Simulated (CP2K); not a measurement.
Crystal: Ge.

```
CELL_PARAMETERS angstrom
4.00068 0.00000 0.00000
2.00034 3.46469 0.00000
2.00034 1.15490 3.26654
ATOMIC_POSITIONS crystal
Ge 0.75000 0.75000 0.75000
Ge 0.50000 0.50000 0.50000
```

| Quantity | Value |
| --- | --- |
| Program | CP2K 2026.2 |
| Task | relaxation of cell and atoms |
| Functional | RPBE |
| Potentials or basis | POTENTIAL_UZH Ge GTH-PBE-q4; TZVP-MOLOPT-PBE-GTH basis |
| Density cutoff | 6123 eV |
| k mesh | 8 × 8 × 8 |
| Occupations | fermi-dirac, width 0.05 eV |
| Spin | no spin polarisation |

At the start: pressure 4.3 GPa; volume 22.64 Å³/atom.

Problem. Where does the relaxation end?

Solution. Over 6 steps the energy falls by 18.0 meV/atom and the volume is 24.17 Å³/atom (+6.8 %); space group R-3m (No. 166, to 0.05 Å).

Step by step:
```tsv
step	energy change (eV)	largest force (eV/Å)	volume (Å³)
1	0.0000	0.0000	45.28
2	-0.0036	0.0068	45.42
3	-0.0362	0.1173	48.10
4	-0.0361	0.1244	48.31
5	-0.0360	0.1252	48.34
6	-0.0360	0.1252	48.34
```

Final structure:
```
CELL_PARAMETERS angstrom
4.06964 0.00000 0.00000
2.00031 3.54431 0.00000
2.00031 1.15487 3.35100
ATOMIC_POSITIONS crystal
Ge 0.75000 0.75000 0.75000
Ge 0.50000 0.50000 0.50000
```

Caveat: the potentials were made for another functional, which shifts forces and pressure; the basis of atomic orbitals isn't converged, which shifts pressures, moduli and gaps; the run breaks the cell's symmetry a little.

Cost: the RPBE cell relaxation behind this (2 atoms in its input) needed 49 s (wall time) on one thread of AMD EPYC 9R45 (Zen 5). Command: `OMP_NUM_THREADS=1 cp2k.psmp -i ge_vcrelax.inp -o ge_vcrelax.out`. The host was shared with other jobs, which can slow a run.
